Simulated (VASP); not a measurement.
# MnO: 2 changes to a working input (cohesive energy)

MnO, Fm-3m (no. 225), 2 atoms in the cell. PBEsol; PAW potentials Mn_pv, O (PBE set).

This input works:

INCAR.step1:
```
PREC     = Accurate       # precision mode
ENCUT    = 525            # plane-wave cutoff, eV
EDIFF    = 1E-6           # SCF threshold, eV
ISMEAR   = 0              # smearing method
SIGMA    = 0.002          # smearing width, eV
LREAL    = F              # projectors in reciprocal space
LASPH    = T              # aspherical terms in the spheres
ALGO     = All            # electronic algorithm
NELM     = 300            # most SCF steps
LWAVE    = F              # write WAVECAR
LCHARG   = F              # write CHGCAR
GGA      = PS             # functional
ISYM     = 0            
ISPIN    = 2              # spin polarisation
MAGMOM   = 5              # initial moments
ISEARCH  = 1            
LMAXMIX  = 4              # l up to which the mixer works
NBANDS   = 12             # bands
```

INCAR.step2, as INCAR.step1 but for:
```
- MAGMOM = 5
- NBANDS = 12
+ MAGMOM = 2
+ NBANDS = 9
```

INCAR.step3:
```
PREC     = Accurate       # precision mode
ENCUT    = 525            # plane-wave cutoff, eV
EDIFF    = 1E-6           # SCF threshold, eV
ISMEAR   = 1              # smearing method
SIGMA    = 0.1            # smearing width, eV
LREAL    = F              # projectors in reciprocal space
LASPH    = T              # aspherical terms in the spheres
ALGO     = Normal         # electronic algorithm
NELM     = 120            # most SCF steps
LWAVE    = F              # write WAVECAR
LCHARG   = F              # write CHGCAR
GGA      = PS             # functional
KPAR     = 4            
ISPIN    = 2              # spin polarisation
MAGMOM   = 4 0            # initial moments
LMAXMIX  = 4              # l up to which the mixer works
LORBIT   = 11             # projections on sites
```

KPOINTS.step1:
```
Automatic mesh
0
Gamma
  1 1 1
  0 0 0
```

KPOINTS.step3:
```
Automatic mesh
0
Gamma
  13 13 13
  0 0 0
```

POSCAR.step1:
```
Mn
1.0
   12.0000000000      0.0000000000      0.0000000000
    0.0000000000     12.4000000000      0.0000000000
    0.0000000000      0.0000000000     12.8000000000
Mn
1
Direct
    0.5000000000      0.5000000000      0.5000000000
```

POSCAR.step2:
```
O
1.0
   12.0000000000      0.0000000000      0.0000000000
    0.0000000000     12.4000000000      0.0000000000
    0.0000000000      0.0000000000     12.8000000000
O
1
Direct
    0.5000000000      0.5000000000      0.5000000000
```

POSCAR.step3:
```
MnO
1.0
    3.0665112937      0.0000000000      0.0000000000
    1.5332556468      2.6556766813      0.0000000000
    1.5332556468      0.8852255604      2.5037959867
Mn O
1 1
Direct
    0.0000000000      0.0000000000      0.0000000000
    0.5000000000      0.5000000000      0.5000000000
```

Commands (each step's output is kept before the next begins):
```
cat potpaw_PBE.64/Mn_pv/POTCAR > POTCAR
cp INCAR.step1 INCAR
cp KPOINTS.step1 KPOINTS
cp POSCAR.step1 POSCAR
mpirun -np 4 vasp_gam > vasp.out
cat potpaw_PBE.64/O/POTCAR > POTCAR
rm WAVECAR CHG
cp INCAR.step2 INCAR
cp POSCAR.step2 POSCAR
mpirun -np 4 vasp_gam > vasp.out
cat potpaw_PBE.64/Mn_pv/POTCAR potpaw_PBE.64/O/POTCAR > POTCAR
rm WAVECAR CHG
cp INCAR.step3 INCAR
cp KPOINTS.step3 KPOINTS
cp POSCAR.step3 POSCAR
mpirun -np 4 vasp_std > vasp.out
```

Change A:

```
(step 1)
- ISPIN = 2
- MAGMOM = 5
(step 2)
- ISPIN = 2
- MAGMOM = 2
```

Change B:

```
(steps 1 and 2)
- SIGMA = 0.002
- ALGO = All
- ISYM = 0
- ISEARCH = 1
+ SIGMA = 0.5
+ ALGO = Normal
+ ISYM = 2
```

How does each of the changed runs end?

## Answer

- A: The run ends normally, but its results are wrong: cohesive energy 8.538 in place of 5.121 eV/atom. Free atom without spin.
- B: The run ends normally, but its results are wrong: cohesive energy 5.185 in place of 5.121 eV/atom. Free atom kept spherical by wide smearing.

Most free atoms have unpaired electrons. Without spin polarisation the atom lies too high, and the solid or molecule seems too strongly bound.

The working inputs serve as the yardstick here. Their own meshes and cutoffs needn't be converged.

Run times: 4 timed runs behind this (inputs of 2 atoms) took 2.4 to 60 min of wall time each, on 4 MPI ranks of Intel Xeon Platinum 8488C (Sapphire Rapids). For example: PBEsol relaxation, 60 min. The hosts were shared with other jobs, which can slow a run.
